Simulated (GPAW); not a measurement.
The system is SnS2 (Berndtite-2T).

```
CELL_PARAMETERS angstrom
3.63900 0.00000 0.00000
-1.81950 3.15147 0.00000
0.00000 0.00000 5.86800
ATOMIC_POSITIONS crystal
Sn 0.00000 0.00000 0.00000
S 0.66667 0.33333 0.75000
S 0.33333 0.66667 0.25000
```

| Item | Value |
| --- | --- |
| Program | GPAW 26.7.0 |
| Task | relaxation of cell and atoms |
| Functional | revPBE |
| Potentials or basis | the program's PAW data sets (release 1.2.1) made for this functional |
| Cutoff | 600 eV |
| Basis | pw |
| k mesh | 6 × 6 × 3 |
| Occupations | fermi-dirac, width 0.05 eV |
| Spin | no spin polarisation |

At the start: pressure 5.5 GPa; volume 22.43 Å³/atom.

Q: How do energy, volume and symmetry change on relaxing?

A: Over 16 steps the energy falls by 67.0 meV/atom and the volume is 31.78 Å³/atom (+41.7 %); space group P-3m1 (No. 164, to 0.05 Å).

Step by step:
| step | energy change (eV) | largest force (eV/Å) | pressure (GPa) | volume (Å³) |
| --- | --- | --- | --- | --- |
| 1 | 0.0000 | 0.2259 | 5.54 | 67.30 |
| 2 | -0.0245 | 0.0798 | 4.38 | 68.05 |
| 3 | -0.0697 | 0.3506 | 0.79 | 70.95 |
| 4 | -0.0755 | 0.3797 | 0.28 | 71.64 |
| 5 | -0.0917 | 0.3442 | -0.65 | 73.61 |
| 6 | -0.1027 | 0.2099 | -0.76 | 74.91 |
| 7 | -0.1097 | 0.0362 | -0.34 | 75.52 |
| 8 | -0.1133 | 0.0642 | 0.10 | 75.58 |
| 9 | -0.1190 | 0.1668 | 0.66 | 75.68 |
| 10 | -0.1301 | 0.2686 | 1.33 | 76.23 |
| 11 | -0.1494 | 0.3086 | 1.81 | 77.97 |
| 12 | -0.1734 | 0.2011 | 1.52 | 81.48 |
| 13 | -0.1909 | 0.0530 | 0.67 | 86.27 |
| 14 | -0.1981 | 0.0156 | 0.17 | 90.77 |
| 15 | -0.2001 | 0.0088 | 0.02 | 93.58 |
| 16 | -0.2009 | 0.0028 | -0.01 | 95.34 |

Final structure:
```
Sn S
1.0
     3.72744    0.00000    0.00000
    -1.86372    3.22806    0.00000
     0.00000    0.00000    7.92362
Sn S
1 2
Cartesian
  0.0000 0.0000 0.0000
  1.8637 1.0760 6.4472
  0.0000 2.1520 1.4764
```

Caveat: the real-space grid changes only in steps as the cell moves; the volume moved by over 15 % at a fixed basis, so the end points are rough; this functional lacks dispersion, which binds the layers, so the pressure and a relaxed spacing across them are unreliable, and here the layers came unbound; the volume moved by +42 % from the deposited cell, more than functionals usually miss.

Cost: the revPBE cell relaxation behind this (3 atoms in its input) took 4.6 min on one thread of Intel Xeon Platinum 8488C (Sapphire Rapids). The host was shared with other jobs, which can slow a run.
